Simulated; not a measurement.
ScBiO3: ¹⁷O NMR of the central transition

Cell: a computed structure from the Materials Project (it need not be an observed phase).

Space group Pnma (No. 62); a = 5.9097, b = 8.1041, c = 5.6006 Å.

| site | Wyckoff | site symmetry | x | y | z |
| --- | --- | --- | --- | --- | --- |
| Sc | 4b | -1 | 0.5000 | 0.0000 | 0.0000 |
| Bi | 4c | .m. | 0.0456 | 0.2500 | 0.0106 |
| O9 | 4c | .m. | 0.5371 | 0.7500 | 0.1153 |
| O10 | 8d | 1 | 0.8069 | 0.0577 | 0.1865 |

One atom of each set is listed.

Level of theory: DFT, r2SCAN, plane waves and PAW, scalar-relativistic, 500 eV cutoff, Γ-centred 4×3×5 k-points, Fermi–Dirac smearing 0.02 eV.

¹⁷O has I = 5/2 and Q = -25.58 mb (Pyykkö 2018); at 21.1 T its Larmor frequency is ν₀ = 121.8 MHz. Only the quadrupole interaction is simulated: positions count from each site's isotropic chemical shift, and J coupling is left out, as are shift anisotropy and dipolar coupling, which fast spinning averages.

(1) Give C_Q, η, the quadrupolar product P_Q = |C_Q|(1 + η²/3)^½, the second-order isotropic shift and the breadth of the pattern (fast magic-angle spinning) for each O site.

Answers

(1) 

```tsv
site	first shell	C_Q (MHz)	η	P_Q (MHz)	δ_QIS (ppm)	breadth (kHz)
O9	2 Sc at 2.14 Å, 2 Bi at 2.27–2.56 Å	-2.63	0.14	2.64	-2.81	0.764
O10	2 Sc at 2.14–2.15 Å, 1 Bi at 2.32 Å; also 2 Bi at 2.77–2.86 Å	1.49	0.94	1.70	-1.17	0.315
```

δ_QIS = −(ν_Q²/30ν₀²)[I(I+1) − 3/4](1 + η²/3) × 10⁶ ppm with ν_Q = 3|C_Q|/[2I(2I−1)]; it falls as 1/B₀² in ppm, and the breadth as 1/B₀ in kHz.

At this cell the principal stresses reach 5 GPa in size with r2SCAN, which can matter for small gradients. The largest force is 0.3 eV/Å, so the atoms aren't at the calculated equilibrium and relaxing them would move these values. Without spin–orbit coupling the gradients at and beside Bi can be off by some per cent, at some sites by more.

Run time: the run behind this (20 atoms in its input) took 2 min of wall time on one thread of Arm Neoverse V1. Launch command: `dft run input.yaml --threads 1 --pin off --max-ram 2560MiB --backend cpu --events-out ev --progress --plain --runs-dir out`. The host was shared with other jobs. The program was a development build.
